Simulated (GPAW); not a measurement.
# PtSe2 (Sudovikovite) (P-3m1) in GPAW: a series of runs

The runs below take PtSe2 (Sudovikovite) through relaxation of cell and atoms, single point, with BLYP, PBE.

Program: GPAW 26.7.0. These are calculated values, not measurements. Logs are shortened: lines on timing, memory, paths and dates and some standing lists are left out, and cuts for length are marked. The log counts tension as positive stress, the text compression.

## (1) Starting point

It takes space group P-3m1 (No. 164, trigonal). The conventional cell has a = 3.724 Å, b = 3.724 Å, c = 5.062 Å, α = 90.00°, β = 90.00°, γ = 120.00°. Around Pt (site symmetry -3m) lie 6 Se at 2.49 Å. Se (site symmetry 3m) has 3 Pt at 2.49 Å as nearest neighbours.

## (2) Relaxation of cell and atoms, BLYP

run.py reads:

```python
from ase.filters import FrechetCellFilter
from ase.io import write
from ase.optimize import LBFGS
from ase.spacegroup import crystal
from gpaw import GPAW, PW, setup_paths

setup_paths.insert(0, '.')

# Pt 1a
# Se 2d
atoms = crystal(['Pt', 'Se'],
                basis=[[0.0, 0.0, 0.0],
                       [0.6666666667, 0.3333333333, 0.75]],
                spacegroup=164, setting=1,  # P-3m1
                cellpar=[3.724, 3.724, 5.062, 90.0, 90.0, 120.0],
                primitive_cell=True)

calc = GPAW(mode=PW(600),
            xc='BLYP',
            kpts={'size': (6, 6, 4), 'gamma': True},
            occupations={'name': 'fermi-dirac', 'width': 0.05},
            nbands=26,
            convergence={'density': 1e-06, 'energy': 1e-06, 'eigenstates': 1e-10},
            eigensolver='davidson',
            maxiter=150,
            txt='gpaw.txt')
atoms.calc = calc
opt = LBFGS(FrechetCellFilter(atoms), trajectory='relax.traj', logfile='-')
done = opt.run(fmax=0.02, steps=60)
calc.write('gs.gpw')
write('result.traj', atoms)
print('Converged:', done)
print('Cell:', atoms.cell.cellpar().round(4))
print('Volume:', round(atoms.get_volume(), 4))
print(atoms.get_scaled_positions().round(5))
```

Potentials or basis: PAW data sets generated in the run's folder for this functional, pw.

Launch:

```bash
$ gpaw-setup -f BLYP Pt Se
$ OMP_NUM_THREADS=1 python run.py
```

gpaw.txt:

```text
__  _  _
 | _ |_)|_||  |
 |__||  | ||/\| - 26.7.0

Input parameters:
  mode=PW(ecut=600.0),
  convergence={'density': 1e-06, 'energy': 1e-06, 'eigenstates': 1e-10},
  eigensolver=Davidson(niter=2),
  kpts=MonkhorstPack(size=(6, 6, 4), gamma=True),
  maxiter=150,
  nbands=26,
  occupations=Occupations(name='fermi-dirac', width=0.05),
  xc=XC(name='BLYP')

Diagonalizing LCAO Hamiltonian
Converting LCAO to pw mode

            Se

        Se

       Pt

Atoms  # Å, Bohr magnetons
|   | symbol |         x |        y |        z |    initial magnetic moments |
|---|--------|-----------|----------|----------|-----------------------------|
| 0 |     Pt |  0.000000 | 0.000000 | 0.000000 | ( 0.0000,  0.0000,  0.0000) |
| 1 |     Se |  1.862000 | 1.075026 | 3.796500 | ( 0.0000,  0.0000,  0.0000) |
| 2 |     Se | -0.000000 | 2.150052 | 1.265500 | ( 0.0000,  0.0000,  0.0000) |

Unit cell  # Å
| periodic |         x |        y |        z |  lengths |     angles |
|----------|-----------|----------|----------|----------|------------|
|      yes |  3.724000 | 0.000000 | 0.000000 | 3.724000 |  90.000000 |
|      yes | -1.862000 | 3.225079 | 0.000000 | 3.724000 |  90.000000 |
|      yes |  0.000000 | 0.000000 | 5.062000 | 5.062000 | 120.000000 |

Number of symmetries: 12
Symmetry operations  # r_c * U_cc + t_c -> r_c
|    | kind |            matrix            |
|----|------|------------------------------|
|  0 |  σ   |  1, 1, 0,  0,-1, 0,  0, 0, 1 |
|  1 |  S6  |  1, 1, 0, -1, 0, 0,  0, 0,-1 |
|  2 |  E   |  1, 0, 0,  0, 1, 0,  0, 0, 1 |
|  3 |  C2  |  1, 0, 0, -1,-1, 0,  0, 0,-1 |
|  4 |  C2  |  0, 1, 0,  1, 0, 0,  0, 0,-1 |
|  5 |  C3  |  0, 1, 0, -1,-1, 0,  0, 0, 1 |
|  6 |  S6  |  0,-1, 0,  1, 1, 0,  0, 0,-1 |
|  7 |  σ   |  0,-1, 0, -1, 0, 0,  0, 0, 1 |
|  8 |  σ   | -1, 0, 0,  1, 1, 0,  0, 0, 1 |
|  9 |  i   | -1, 0, 0,  0,-1, 0,  0, 0,-1 |
| 10 |  C3  | -1,-1, 0,  1, 0, 0,  0, 0, 1 |
| 11 |  C2  | -1,-1, 0,  0, 1, 0,  0, 0,-1 |
[... 123 lines left out ...]
xc functional:
  name: BLYP with 2 nearest neighbor stencil

convergence criteria:
- Maximum integral of absolute [dens]ity change: 1e-06 electrons / valence electron
- Maximum [total energy] change in last 3 cyles: 1e-06 eV / valence electron
- Maximum integral of absolute [eigenst]ate change: 1e-10 eV^2 / valence electron
maximum number of iterations: 150

SCF iterations
|iter     | |      energy | eigst |  dens |
|---------|-|-------------|-------|-------|
|iter:   1| |  -12.916767 | +0.14 |       |
|iter:   2| |  -12.658180 | -1.85 | -1.15 |
|iter:   3| |  -12.158733 | -1.86 | -1.20 |
|iter:   4| |  -12.139996 | -3.30 | -1.72 |
|iter:   5| |  -12.128770 | -3.30 | -1.89 |
|iter:   6| |  -12.128645 | -4.57 | -2.69 |
|iter:   7| |  -12.128678 | -5.13 | -3.12 |
|iter:   8| |  -12.128681 | -6.32 | -4.03 |
|iter:   9| |  -12.128682c| -7.19 | -4.50 |
|iter:  10| |  -12.128682c| -8.00 | -4.90 |
|iter:  11| |  -12.128682c| -8.88 | -5.98 |
|iter:  12| |  -12.128682c| -9.58 | -6.30c|
|iter:  13| |  -12.128682c|-10.67c| -6.74c|

Converged in 13 steps
Energy contributions relative to reference atoms: (reference = -632632.743549)

Energy contributions:
  Kinetic:          29.971745
  Coulomb:         -28.798502
  Zero:             -0.510106
  External:          0.000000
  Xc:              -12.788294
  Entropy:          -0.007052
  Spinorbit:         0.000000
  ----------------------------
  Free energy:     -12.132208
  Extrapolated:    -12.128682
[... 28 lines left out ...]
No gap
No difference between direct/indirect transitions

Stress tensor  # eV/Ang^3
|         x |         y |         z |
|-----------|-----------|-----------|
| -0.094413 |  0.000000 |  0.000000 |
|  0.000000 | -0.094413 |  0.000000 |
|  0.000000 |  0.000000 | -0.078225 |

Forces  # eV/Ang
|        x |       y |        z |
|----------|---------|----------|
|  0.00000 | 0.00000 |  0.00000 |  # Pt   0
|  0.00000 | 0.00000 | -0.99101 |  # Se   1
| -0.00000 | 0.00000 |  0.99101 |  # Se   2

Interpolating wave functions to new cell

            Se

        Se

       Pt

Atoms  # Å, Bohr magnetons
|   | symbol |         x |        y |         z |    initial magnetic moments |
|---|--------|-----------|----------|-----------|-----------------------------|
| 0 |     Pt |  0.000000 | 0.000000 | -0.000000 | ( 0.0000,  0.0000,  0.0000) |
| 1 |     Se |  1.879042 | 1.084865 |  3.811003 | ( 0.0000,  0.0000,  0.0000) |
| 2 |     Se | -0.000000 | 2.169731 |  1.289354 | ( 0.0000,  0.0000,  0.0000) |
[... 2159 lines left out ...]
|          5 |         0.650 |     2.000 |
|          6 |         0.932 |     2.000 |
|          7 |         0.932 |     2.000 |
|          8 |         3.178 |     2.000 |
|          9 |         3.180 |     2.000 |
|         10 |         4.486 |     2.000 |
[... 8 lines left out ...]
|         19 |        13.999 |     0.000 |
|         20 |        17.259 |     0.000 |
|        ... |               |           |
|         25 |        18.995 |     0.000 |

No gap
No difference between direct/indirect transitions

Stress tensor  # eV/Ang^3
|        x |         y |         z |
|----------|-----------|-----------|
| 0.000002 | -0.000000 |  0.000000 |
| 0.000000 |  0.000002 |  0.000000 |
| 0.000000 |  0.000000 | -0.018077 |

Forces  # eV/Ang
|        x |        y |        z |
|----------|----------|----------|
|  0.00000 | -0.00000 |  0.00000 |  # Pt   0
| -0.00000 |  0.00000 | -0.21103 |  # Se   1
|  0.00000 | -0.00000 |  0.21103 |  # Se   2

Interpolating wave functions to new cell

             Se

         Se

       Pt
[... 2023 lines left out ...]
         Se

       Pt

Atoms  # Å, Bohr magnetons
|   | symbol |         x |        y |        z |    initial magnetic moments |
|---|--------|-----------|----------|----------|-----------------------------|
| 0 |     Pt |  0.000000 | 0.000000 | 0.000000 | ( 0.0000,  0.0000,  0.0000) |
| 1 |     Se |  1.909330 | 1.102352 | 7.645769 | ( 0.0000,  0.0000,  0.0000) |
| 2 |     Se | -0.000000 | 2.204705 | 1.322635 | ( 0.0000,  0.0000,  0.0000) |

Unit cell  # Å
| periodic |         x |        y |        z |  lengths |     angles |
|----------|-----------|----------|----------|----------|------------|
|      yes |  3.818661 | 0.000000 | 0.000000 | 3.818661 |  90.000000 |
|      yes | -1.909330 | 3.307057 | 0.000000 | 3.818661 |  90.000000 |
|      yes |  0.000000 | 0.000000 | 8.968405 | 8.968405 | 120.000000 |

Number of symmetries: 12
Symmetry operations  # r_c * U_cc + t_c -> r_c
|    | kind |            matrix            |
|----|------|------------------------------|
|  0 |  σ   |  1, 1, 0,  0,-1, 0,  0, 0, 1 |
|  1 |  S6  |  1, 1, 0, -1, 0, 0,  0, 0,-1 |
|  2 |  E   |  1, 0, 0,  0, 1, 0,  0, 0, 1 |
|  3 |  C2  |  1, 0, 0, -1,-1, 0,  0, 0,-1 |
|  4 |  C2  |  0, 1, 0,  1, 0, 0,  0, 0,-1 |
|  5 |  C3  |  0, 1, 0, -1,-1, 0,  0, 0, 1 |
|  6 |  S6  |  0,-1, 0,  1, 1, 0,  0, 0,-1 |
|  7 |  σ   |  0,-1, 0, -1, 0, 0,  0, 0, 1 |
|  8 |  σ   | -1, 0, 0,  1, 1, 0,  0, 0, 1 |
|  9 |  i   | -1, 0, 0,  0,-1, 0,  0, 0,-1 |
| 10 |  C3  | -1,-1, 0,  1, 0, 0,  0, 0, 1 |
| 11 |  C2  | -1,-1, 0,  0, 1, 0,  0, 0,-1 |
[... 708 lines left out ...]
Gap: 1.560 eV
Transition (v -> c):
  (s=0, k=0, n=13, [0.00, 0.00, 0.00]) -> (s=0, k=3, n=14, [0.17, 0.00, -0.25])
Direct/indirect transitions are different
Direct gap: 1.632 eV
Transition at: (s=0, k=3, n=13, [0.17, 0.00, -0.25])

Stress tensor  # eV/Ang^3
|         x |         y |         z |
|-----------|-----------|-----------|
| -0.000523 |  0.000000 |  0.000000 |
|  0.000000 | -0.000523 |  0.000000 |
|  0.000000 |  0.000000 | -0.000434 |

Forces  # eV/Ang
|        x |       y |        z |
|----------|---------|----------|
| -0.00000 | 0.00000 |  0.00000 |  # Pt   0
| -0.00000 | 0.00000 | -0.02063 |  # Se   1
|  0.00000 | 0.00000 |  0.02063 |  # Se   2

Interpolating wave functions to new cell

             Se

         Se

       Pt

Atoms  # Å, Bohr magnetons
|   | symbol |         x |        y |        z |    initial magnetic moments |
|---|--------|-----------|----------|----------|-----------------------------|
| 0 |     Pt |  0.000000 | 0.000000 | 0.000000 | ( 0.0000,  0.0000,  0.0000) |
| 1 |     Se |  1.908714 | 1.101996 | 8.135060 | ( 0.0000,  0.0000,  0.0000) |
| 2 |     Se | -0.000000 | 2.203993 | 1.328473 | ( 0.0000,  0.0000,  0.0000) |
[... 203 lines left out ...]
|         10 |        -0.024 |     2.000 |
|         11 |         0.625 |     2.000 |
[... 8 lines left out ...]
|         20 |         9.540 |     0.000 |
|         21 |         9.540 |     0.000 |
|        ... |               |           |
|         25 |        13.998 |     0.000 |

Gap: 1.555 eV
Transition (v -> c):
  (s=0, k=0, n=13, [0.00, 0.00, 0.00]) -> (s=0, k=3, n=14, [0.17, 0.00, -0.25])
Direct/indirect transitions are different
Direct gap: 1.626 eV
Transition at: (s=0, k=3, n=13, [0.17, 0.00, -0.25])

Stress tensor  # eV/Ang^3
|         x |         y |        z |
|-----------|-----------|----------|
| -0.000001 |  0.000000 | 0.000000 |
|  0.000000 | -0.000001 | 0.000000 |
|  0.000000 |  0.000000 | 0.000030 |

Forces  # eV/Ang
|        x |        y |        z |
|----------|----------|----------|
|  0.00000 | -0.00000 |  0.00000 |  # Pt   0
| -0.00000 |  0.00000 |  0.00144 |  # Se   1
|  0.00000 | -0.00000 | -0.00144 |  # Se   2

# Writing to gs.gpw (mode='')
```

It took 12 min on 1 thread of AMD EPYC 7R13 (Zen 3), shared host; peak memory 0.33 GiB.

Results:

- Free energy: -12.5905 eV
- Relaxed volume: 39.81 Å³/atom
- Relaxed cell: a = 3.817 Å, b = 3.817 Å, c = 9.464 Å, α = 90.00°, β = 90.00°, γ = 120.00°
- Space group after relaxing (to 0.05 Å): P-3m1 (No. 164)
- Energy gained by relaxing: 153.9 meV/atom
- Ionic steps: 22
- Pressure after relaxing: 0.0 GPa
- Band gap on the k mesh: 1.55 eV, indirect (least direct gap 1.63 eV)

Step by step:
```csv
step,energy change (eV),largest force (eV/Å),pressure (GPa),volume (Å³)
1,0.0000,0.9910,14.26,60.80
2,-0.1393,0.5075,9.56,62.38
3,-0.2638,0.2514,2.09,65.77
4,-0.2722,0.3455,0.89,66.59
5,-0.2817,0.3833,-0.12,67.57
6,-0.2965,0.3383,-0.98,69.00
7,-0.3123,0.1685,-1.10,70.41
8,-0.3203,0.0146,-0.49,70.92
9,-0.3248,0.1161,0.14,70.89
10,-0.3320,0.2110,0.97,70.83
11,-0.3457,0.2874,1.89,71.20
12,-0.3715,0.3419,2.81,73.07
13,-0.3978,0.2254,2.44,76.09
14,-0.4243,0.0310,1.15,81.08
15,-0.4409,0.0226,0.50,87.21
16,-0.4493,0.0624,0.32,93.78
17,-0.4545,0.0638,0.18,100.51
18,-0.4585,0.0213,0.01,107.41
19,-0.4604,0.0493,0.15,113.26
20,-0.4617,0.0331,-0.05,119.19
21,-0.4622,0.0206,0.08,121.22
22,-0.4618,0.0014,0.00,119.43
```

Final structure:
```xyz
3
Lattice="3.8174 0.0000 0.0000 -1.9087 3.3060 0.0000 0.0000 0.0000 9.4635" Properties=species:S:1:pos:R:3 pbc="T T T"
Pt    0.0000    0.0000    0.0000
Se    1.9087    1.1020    8.1351
Se    0.0000    2.2040    1.3285
```

Caveat: the real-space grid changes only in steps as the cell moves; the volume moved by over 15 % at a fixed basis, so the end points are rough; spin-orbit coupling is left out, which moves the levels of the heavy elements; the volume moved by +96 % from the deposited cell, more than functionals usually miss.

## (3) Single point, PBE

run.py reads:

```python
from ase import Atoms
from ase.dft.bandgap import bandgap
from ase.io import write
from ase.units import GPa
from gpaw import GPAW, PW

atoms = Atoms(['Pt', 'Se', 'Se'],
              cell=[[3.724, 0.0, 0.0],
                    [-1.862, 3.2250786037, 0.0],
                    [0.0, 0.0, 5.062]],
              scaled_positions=[[0.0, 0.0, 0.0],
                                [0.6666666667, 0.3333333333, 0.75],
                                [0.3333333333, 0.6666666667, 0.25]],
              pbc=True)

calc = GPAW(mode=PW(1200),
            xc='PBE',
            kpts={'size': (6, 6, 4), 'gamma': True},
            occupations={'name': 'fermi-dirac', 'width': 0.05},
            nbands=26,
            convergence={'density': 1e-05, 'energy': 1e-05},
            maxiter=75,
            txt='gpaw.txt')
atoms.calc = calc
energy = atoms.get_potential_energy()
forces = atoms.get_forces()
stress = atoms.get_stress()
calc.write('gs.gpw')
write('result.traj', atoms)
print(f'Energy: {energy:.6f} eV')
print('Forces (eV/A):')
print(forces.round(4))
print('Stress (GPa):', (stress / GPa).round(3))
print('Fermi level:', round(calc.get_fermi_level(), 4), 'eV')
print(f'Gap: {bandgap(calc)[0]:.4f} eV, direct: {bandgap(calc, direct=True)[0]:.4f} eV')
```

Potentials or basis: GPAW PAW data sets (gpaw-data 1.2.1), pw.

Launch:

```bash
$ OMP_NUM_THREADS=1 python run.py
```

gpaw.txt:

```text
__  _  _
 | _ |_)|_||  |
 |__||  | ||/\| - 26.7.0

Input parameters:
  mode=PW(ecut=1200.0),
  convergence={'density': 1e-05, 'energy': 1e-05},
  kpts=MonkhorstPack(size=(6, 6, 4), gamma=True),
  maxiter=75,
  nbands=26,
  occupations=Occupations(name='fermi-dirac', width=0.05),
  xc=XC(name='PBE')

Diagonalizing LCAO Hamiltonian
Converting LCAO to pw mode

            Se

        Se

       Pt

Atoms  # Å, Bohr magnetons
|   | symbol |         x |        y |        z |    initial magnetic moments |
|---|--------|-----------|----------|----------|-----------------------------|
| 0 |     Pt |  0.000000 | 0.000000 | 0.000000 | ( 0.0000,  0.0000,  0.0000) |
| 1 |     Se |  1.862000 | 1.075026 | 3.796500 | ( 0.0000,  0.0000,  0.0000) |
| 2 |     Se | -0.000000 | 2.150052 | 1.265500 | ( 0.0000,  0.0000,  0.0000) |

Unit cell  # Å
| periodic |         x |        y |        z |  lengths |     angles |
|----------|-----------|----------|----------|----------|------------|
[... 168 lines left out ...]
Energy contributions relative to reference atoms: (reference = -632582.427029)

Energy contributions:
  Kinetic:          11.950977
  Coulomb:         -12.754497
  Zero:             -0.514092
  External:          0.000000
  Xc:              -13.151579
  Entropy:          -0.007473
  Spinorbit:         0.000000
  ----------------------------
  Free energy:     -14.476663
  Extrapolated:    -14.472927

dipole moment: (-6.413583, -11.108652, -17.435853)  # |e|*Ang

Fermi level: 8.366
Eigenvalues  # (at kpt = [0.000, 0.000, 0.000])
| band index |      eig [eV] | occ [0-2] |
|------------|---------------|-----------|
|          0 |       -45.526 |     2.000 |
|        ... |               |           |
|          5 |         1.186 |     2.000 |
|          6 |         1.901 |     2.000 |
|          7 |         1.901 |     2.000 |
|          8 |         4.336 |     2.000 |
|          9 |         4.336 |     2.000 |
|         10 |         5.791 |     2.000 |
[... 8 lines left out ...]
|         19 |        15.694 |     0.000 |
|         20 |        20.227 |     0.000 |
|        ... |               |           |
|         25 |        21.025 |     0.000 |

No gap
No difference between direct/indirect transitions

Forces  # eV/Ang
|        x |       y |        z |
|----------|---------|----------|
| -0.00000 | 0.00000 |  0.00000 |  # Pt   0
| -0.00000 | 0.00000 | -0.61134 |  # Se   1
|  0.00000 | 0.00000 |  0.61134 |  # Se   2

Stress tensor  # eV/Ang^3
|         x |         y |         z |
|-----------|-----------|-----------|
| -0.050303 |  0.000000 |  0.000000 |
|  0.000000 | -0.050303 |  0.000000 |
|  0.000000 |  0.000000 | -0.038131 |

# Writing to gs.gpw (mode='')
```

stdout:

```text
Energy: -14.472927 eV
Forces (eV/A):
[[-0.      0.      0.    ]
 [-0.      0.     -0.6113]
 [ 0.      0.      0.6113]]
Stress (GPa): [-8.059 -8.059 -6.109  0.     0.     0.   ]
Fermi level: 8.3657 eV
Gap: 0.0000 eV, direct: 0.0000 eV
```

It took 44 s on 1 thread of AMD EPYC 7R13 (Zen 3), shared host; peak memory 0.28 GiB.

Results:

* Free energy: -14.4767 eV
* Pressure: 7.4 GPa
* Largest force: 0.611 eV/Å
* Band gap on the k mesh: none (metal or under the smearing width)

Forces in eV/Å, atoms in the order of the input:
```
Pt   0.000  0.000  0.000
Se   0.000  0.000 -0.611
Se   0.000  0.000  0.611
```
